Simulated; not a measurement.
I need a relaxation of cell and ions of SiO2, space group R32. Use the program through its Python package. Level of theory: LDA, PAW, the default cutoff (420 eV here), 4×4×4 k-points, fixed occupations.

```yaml
crystal:
  lattice:
    - [3.97557, 2.29530, 2.61654]
    - [-3.97557, 2.29530, 2.61654]
    - [0.00000, -4.59060, 2.61654]
  atoms:
    - { symbol: Si, position: [0.71567, 0.28433, 0.50000] }
    - { symbol: Si, position: [0.50000, 0.71567, 0.28433] }
    - { symbol: Si, position: [0.28433, 0.50000, 0.71567] }
    - { symbol: O, position: [0.30949, 0.69051, 0.50000] }
    - { symbol: O, position: [0.50000, 0.30949, 0.69051] }
    - { symbol: O, position: [0.69051, 0.50000, 0.30949] }
    - { symbol: O, position: [0.00000, 0.33352, 0.66648] }
    - { symbol: O, position: [0.66648, 0.00000, 0.33352] }
    - { symbol: O, position: [0.33352, 0.66648, 0.00000] }
```

`vcrelax_sio2.py`
```python
# -*- coding: utf-8 -*-
"""Variable-cell relaxation of SiO2."""

import dft as az
import matplotlib.pyplot as plt
import numpy as np

def edges_and_angles(cell):
    cell = np.asarray(cell)
    a, b, c = np.linalg.norm(cell, axis=1)
    cosines = cell[1] @ cell[2] / (b * c), cell[0] @ cell[2] / (a * c), cell[0] @ cell[1] / (a * b)
    return (a, b, c, *np.degrees(np.arccos(cosines)))

lattice = az.Lattice.of(
    [3.9755721, 2.29529762, 2.61654258],
    [-3.9755721, 2.29529762, 2.61654258],
    [0.0, -4.59059524, 2.61654258],
)
sites = [
    ("Si", [0.71567092, 0.28432908, 0.5]),
    ("Si", [0.5, 0.71567092, 0.28432908]),
    ("Si", [0.28432908, 0.5, 0.71567092]),
    ("O", [0.30948823, 0.69051177, 0.5]),
    ("O", [0.5, 0.30948823, 0.69051177]),
    ("O", [0.69051177, 0.5, 0.30948823]),
    ("O", [0.0, 0.33351834, 0.66648167]),
    ("O", [0.66648167, 0.0, 0.33351834]),
    ("O", [0.33351834, 0.66648167, 0.0]),
]
sio2 = az.Crystal(lattice=lattice)
for symbol, position in sites:
    sio2 = sio2.atom(symbol, position)

# every cell quantity that the symmetry leaves free
base = (
    sio2.calculation()
    .functional("lda")
    .kpoints(4, 4, 4)
    .scf(tolerance=1e-10)
    .occupations(az.OccupationsMethod.FIXED)
    .relax(cell=True)
    .band_table()
)
steps = []


def follow(event):
    if event["event"] != "relax_step":
        return
    row = event["data"]
    steps.append(row)
    print(f"step {row['step']:3d}  E = {row['lagrangian_ev']:.5f} eV  largest force component = {row['allowed_force_max_ev_ang']:.4f} eV/A  P = {row['pressure_gpa']:.3f} GPa")


outcome = base.session().plan(threads=1).execute(on_event=follow)
summary = outcome.report

first, last = steps[0], steps[-1]
symbols = [site.symbol for site in outcome.lattice.sites]
print(f"energy gained {first['lagrangian_ev'] - last['lagrangian_ev']:.4f} eV in {len(steps) - 1} steps")
for label, vectors in (("before", first["cell_ang"]), ("after", outcome.lattice.cell_ang)):
    print(label, "a b c (A) {:.4f} {:.4f} {:.4f}  angles {:.2f} {:.2f} {:.2f}".format(*edges_and_angles(vectors)), f" V = {abs(np.linalg.det(vectors)):.3f} A^3")
print("final stress xx yy zz (GPa, compression positive):", np.round(np.diag(summary["stress_gpa"]), 3) + 0.0)

change = np.array(last["positions_ang"]) @ np.linalg.inv(last["cell_ang"]) - np.array(first["positions_ang"]) @ np.linalg.inv(first["cell_ang"])
moved = np.linalg.norm(change @ np.array(last["cell_ang"]), axis=1)
print("displacement within the cell, strain taken out (A):", " ".join(f"{s}:{d:.3f}" for s, d in zip(symbols, moved)))

fig, (top, bottom) = plt.subplots(2, 1, sharex=True, figsize=(4.5, 4))
top.plot([s["lagrangian_ev"] - last["lagrangian_ev"] for s in steps], "o-")
top.set_ylabel("E - E(final) (eV)")
bottom.semilogy([max(s["allowed_force_max_ev_ang"], 1e-6) for s in steps], "s-")
bottom.set(xlabel="step", ylabel="largest force (eV/A)")
fig.tight_layout()
fig.savefig("relax.png", dpi=100)

print("relaxed fractional positions")
for site in outcome.lattice.sites:
    print(f"  {site.symbol:2s}", " ".join(f"{v % 1:8.5f}" for v in np.round(site.position_frac, 5)))

print("%-22s %14.5f eV" % ("F = E - TS", summary["free_energy_ev"]))
print("%-22s %14.5f eV" % ("E", summary["internal_energy_ev"]))
print("%-22s %14.5f eV" % ("Harris-Foulkes", summary["harris_foulkes_ev"]))
print("%-22s %14.5f eV" % ("Fermi level", summary["fermi_energy_ev"]))

gap = None if "band_edges_ev" not in summary else summary["band_edges_ev"][1] - summary["band_edges_ev"][0]
print("gap on the k mesh:", "withheld (metal, or smearing too wide to tell)" if gap is None else f"{gap:.3f} eV")
print("lowest empty less highest filled band, by band count:", round(summary["gap_by_band_count_ev"], 3), "eV")

print(len(summary["kpoints_frac"]), "irreducible k-points (fractions, weight)")
for k, weight in list(zip(summary["kpoints_frac"], summary["kweights"]))[:8]:
    print("  {:8.4f} {:8.4f} {:8.4f}".format(*k), f"{weight:10.6f}")
```

Running `python vcrelax_sio2.py` prints:
```text
DeckWarning: basis.ecutwfc = 420 eV, auto-derived from the records' recommended cutoffs: set by Si (normal level)
step   1  E = -5167.76850 eV  largest force component = 0.1447 eV/A  P = -1.475 GPa
step   2  E = -5167.77635 eV  largest force component = 0.0833 eV/A  P = -0.758 GPa
step   3  E = -5167.78118 eV  largest force component = 0.0070 eV/A  P = 0.015 GPa
step   4  E = -5167.77588 eV  largest force component = 0.0067 eV/A  P = -0.051 GPa
step   5  E = -5167.77648 eV  largest force component = 0.0089 eV/A  P = 0.004 GPa
step   6  E = -5167.77620 eV  largest force component = 0.0089 eV/A  P = 0.001 GPa
energy gained 0.0077 eV in 5 steps
before a b c (A) 5.2839 5.2839 5.2839  angles 97.60 97.60 97.60  V = 143.258 A^3
after a b c (A) 5.2651 5.2651 5.2651  angles 97.61 97.61 97.61  V = 141.712 A^3
final stress xx yy zz (GPa, compression positive): [-0.018 -0.018  0.039]
displacement within the cell, strain taken out (A): Si:0.002 Si:0.002 Si:0.002 O:0.004 O:0.004 O:0.004 O:0.001 O:0.001 O:0.001
relaxed fractional positions
  Si  0.71538  0.28462  0.50000
  Si  0.50000  0.71538  0.28462
  Si  0.28462  0.50000  0.71538
  O   0.30899  0.69101  0.50000
  O   0.50000  0.30899  0.69101
  O   0.69101  0.50000  0.30899
  O   0.00000  0.33345  0.66655
  O   0.66655  0.00000  0.33345
  O   0.33345  0.66655  0.00000
F = E - TS                -5167.77620 eV
E                         -5167.77620 eV
Harris-Foulkes            -5167.77620 eV
Fermi level                   0.08608 eV
gap on the k mesh: 5.588 eV
lowest empty less highest filled band, by band count: 5.588 eV
13 irreducible k-points (fractions, weight)
    0.0000   0.0000   0.0000   0.015625
    0.0000   0.0000   0.2500   0.093750
    0.0000   0.0000  -0.5000   0.046875
    0.0000   0.2500   0.2500   0.093750
    0.0000   0.2500  -0.5000   0.187500
    0.0000   0.2500  -0.2500   0.093750
    0.0000  -0.5000  -0.5000   0.046875
    0.2500   0.2500   0.2500   0.031250
```
(Warnings from the package without file and line.)

Absolute energies stand on the zero of these potentials, so only differences at equal settings mean something. A total without «per atom» is that of the cell as typed. Semilocal gaps usually lie well under measured ones. The Fermi level of a run with fixed occupations marks the highest occupied state on its mesh, not mid-gap. An absolute Fermi energy rests on an arbitrary zero of the periodic potential and has no direct meaning. Energies along a relaxation are free energies. Rows at an unchanged volume are solved on a plane-wave basis chosen afresh for that cell, so the energy jumps there and such rows are no steps of the walk. Edges and angles are those of the cell as typed, here a primitive one, not of the conventional cell. This cell is a computed structure, which may not be the phase found in nature. Levels are Kohn-Sham eigenvalues on this mesh. The whole script took 29 s on 1 thread of Intel(R) Xeon(R) Processor @ 2.30GHz, with other jobs on the host, peak memory 0.56 GiB.
